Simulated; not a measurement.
Relaxing Sr2FeO4

The calculation used DFT PBE, scalar-relativistic, plane waves, PAW.

The start is a database structure of Sr2FeO4, space group I4/mmm (No. 139).

The final relaxation ran on this input, with the default PAW datasets:

```yaml
crystal:
  lattice:
    - [-1.919847633, 1.919847633, 6.1908245554]
    - [1.919847633, -1.919847633, 6.1908245554]
    - [1.919847633, 1.919847633, -6.1908245554]
  atoms:
    - { symbol: Sr, position: [0.64234767, 0.64234767, 0.0] }
    - { symbol: Sr, position: [0.35765233, 0.35765233, 0.0] }
    - { symbol: Fe, position: [0.0, 0.0, 0.0], spin: 3.0 }
    - { symbol: O, position: [0.8445904, 0.8445904, 0.0] }
    - { symbol: O, position: [0.1554096, 0.1554096, 0.0] }
    - { symbol: O, position: [0.5, 0.0, 0.5], spin: 0.15 }
    - { symbol: O, position: [0.0, 0.5, 0.5], spin: 0.15 }
basis:
  ecutwfc: 420
kpoints:
  mp_grid: { grid: [14, 14, 14] }
hamiltonian:
  xc: pbe
scf:
  occupations: { method: gaussian, width: 0.1 }
output:
  forces: true
  stress: true
  eigenvalues: true
  populations: true
magnetization:
  spin_polarized: true
relax:
  adjacent_minimum: "off"
  f_tol: 0.01
  max_steps: 80
  cell: { stress_tol: 0.05 }
```

Launched as:

```bash
dft run input.yaml --threads 1 --pin off --max-ram 2560MiB --backend cpu --events-out ev --progress --plain --runs-dir out
```

It took 13 min on 1 thread of Intel(R) Xeon(R) Platinum 8375C CPU @ 2.90GHz (Ice Lake) (shared host), peak memory 1.3 GiB.

End of the output:

```
SCF converged after 7 iterations
Magnetization: 3.3750 μB (31.6875 up, 28.3125 down)
Absolute magnetization: 3.4950 μB (∫|ρ↑−ρ↓|, with the PAW one-centre terms)
Spin contamination: 0.0518 ħ² per cell (⟨S²⟩ above its minimum at these occupations)
Per-site moments (μB) at R_I (Å): [(0.005147, 1.038457), (0.005147, 1.038457), (2.638915, 0.793897), (0.079448, 0.793897), (0.079448, 0.793897), (0.116041, 0.797785), (0.116041, 0.797785)]
Free energy (F): -13844.534715 eV
Harris-Foulkes:  -13844.534715 eV  (|F-HF|=1.27e-11)
Internal energy: -13844.525539 eV  (E = F + TS)
E sigma→0 (E₀):  -13844.530127 eV
Entropy (-TS):   -0.009176 eV (-1.311 meV/atom)
Fermi energy:    10.363892 eV
--- Per-component energies (eV) ---
  E_band       = -444.379879
  E_kinetic    = 1536.810671
  E_local      = -6165.163464  (includes V_loc(G=0)·N_el)
  E_nonlocal   = 812.787429
  E_hartree    = 2370.134086
  E_xc         = -762.366898
  E_vxc        = -856.119077  (∫ρ·V_xc dr)
  E_paw        = -7382.334884  (= ΣΔE_a)
  E_vpaw       = -512.974592  (= ΣTr[D̂ρ^β])
  E_aug_tail   = 0.010955  (compensation charges beyond the density's cutoff)
  E_ewald      = -4254.403434
  E_smearing   = -0.009176  (= −TS)
  E_closure    =  0.000000  (closes the sum)
  Σ components = -13844.534715   (vs F -13844.534715, Δ=0.00e0)
--- Forces (eV/Å), atoms counted from 1 ---
  atom   1  Sr     0.00000000     0.00000000     0.00054792
  atom   2  Sr     0.00000000     0.00000000    -0.00054792
  atom   3  Fe     0.00000000     0.00000000     0.00000000
  atom   4  O      0.00000000     0.00000000    -0.00003279
  atom   5  O      0.00000000     0.00000000     0.00003279
  atom   6  O      0.00000000     0.00000000     0.00000000
  atom   7  O      0.00000000     0.00000000     0.00000000
  max |Σ_I F_I| component: 8.24e-18 eV/Å
--- Stress (GPa, compression-positive) ---
        0.004156       0.000000       0.000000
        0.000000       0.004156       0.000000
        0.000000       0.000000      -0.003093
  P = ⅓ Tr σ = 0.0017 GPa (0.017 kbar)
  k-point 0 ↑: bands = ["-80.1123", "-46.2623", "-46.0095", "-46.0095", "-23.3422", "-23.2538", "-8.8870", "-7.4280", "-7.2793", "-6.9673", "-5.3155", "-5.3155", "-5.2680", "-5.2680", "-4.9822", "-4.7715", "5.0945", "5.3458", "5.3458", "5.8006", "5.8006", "5.9920", "6.5816", "7.2238", "7.8435", "7.8832", "7.8832", "8.5751", "8.6750", "8.6750", "8.6840", "8.6840", "9.6724", "13.9108", "14.6467", "15.3671", "15.8979", "16.6152", "16.6152"]
  k-point 1 ↑: bands = ["-80.1123", "-46.2623", "-46.0096", "-46.0096", "-23.3383", "-23.2528", "-8.8521", "-7.4611", "-7.3130", "-7.0186", "-5.3345", "-5.2626", "-5.2464", "-5.2091", "-4.9691", "-4.7919", "5.0711", "5.2031", "5.2441", "5.5109", "5.7008", "6.2476", "6.4567", "7.3604", "7.5593", "7.9284", "8.1410", "8.4425", "8.5237", "8.6552", "8.7014", "8.9247", "9.8495", "14.1485", "14.6695", "15.5349", "16.0203", "16.6655", "16.7426"]
  k-point 2 ↑: bands = ["-80.1123", "-46.2622", "-46.0098", "-46.0098", "-23.3276", "-23.2499", "-8.7532", "-7.5492", "-7.3763", "-7.1231", "-5.3874", "-5.1907", "-5.1799", "-5.0888", "-4.9196", "-4.8483", "4.7928", "4.9599", "5.0812", "5.1625", "5.4911", "6.0870", "6.5307", "7.5055", "7.6659", "7.9783", "8.1013", "8.1848", "8.4334", "8.5790", "8.7236", "9.5786", "10.2106", "14.6811", "14.7538", "16.0121", "16.3445", "16.8835", "17.0846"]
  k-point 243 ↓: bands = ["-76.7291", "-42.9408", "-42.7271", "-42.7271", "-23.2978", "-23.2870", "-8.8061", "-7.1792", "-6.9656", "-6.6544", "-5.3831", "-5.3831", "-5.1910", "-5.1807", "-5.1807", "-4.8001", "5.5236", "5.5236", "6.0093", "6.4598", "7.5390", "7.5781", "7.5781", "7.8675", "7.8675", "7.9397", "8.8022", "8.8022", "9.3005", "10.6158", "10.6158", "10.6552", "11.6649", "13.7443", "14.8627", "15.4655", "16.7549", "17.2393", "17.3881"]
--- Relaxed structure (7 steps of the walk, 7 accepted, 2 SCFs on fresh bases) ---
  F+E_penalty+E_count = -13844.53471487 eV   max|allowed force component| = 5.479e-4 eV/Å   (the final SCF, on the basis selected at the relaxed cell)
  cell:  # Å, volume = 92.7023 Å³
    - [-1.934025, 1.934025, 6.195927]
    - [1.934025, -1.934025, 6.195927]
    - [1.934025, 1.934025, -6.195927]
  atoms:
    - { symbol: Sr, position: [0.641533, 0.641533, 0.000000] }
    - { symbol: Sr, position: [0.358467, 0.358467, 0.000000] }
    - { symbol: Fe, position: [0.000000, 0.000000, 0.000000] }
    - { symbol: O, position: [0.844688, 0.844688, 0.000000] }
    - { symbol: O, position: [0.155312, 0.155312, 0.000000] }
    - { symbol: O, position: [0.5, 0.000000, 0.5] }
    - { symbol: O, position: [0.000000, 0.5, 0.5] }
--- Löwdin populations: 7 sites ---
  site symbol q [e]    m [muB]
     0     Sr      8.3017     0.0099
     1     Sr      8.3017     0.0099
     2     Fe     14.7365     2.7190
     3      O      7.0589     0.1238
     4      O      7.0589     0.1238
     5      O      6.9452     0.1814
     6      O      6.9452     0.1814
  spilling = 0.010864 (of n_electrons = 60.000000)
```

Total energies depend on the potentials used, so only differences within one code and one set of settings carry meaning.

The result has space group I4/mmm (No. 139). Sr has 9 O at 2.52–2.74 Å (next Fe at 3.25 Å); Fe is coordinated by 6 O at 1.92–1.93 Å; O on Wyckoff site e (2 atoms of the primitive cell) is coordinated by 1 Fe at 1.92 Å; O on Wyckoff site c (2 atoms of the primitive cell) is coordinated by 2 Fe at 1.93 Å.

Against the elements it lies at -2.25 eV/atom. Formation energies are uncorrected and refer to the elements' standard structures at the same level (O₂ as a molecule).

For metals, differences of a few meV/atom aren't resolved.

A structure relaxed within its symmetry needn't be a true minimum.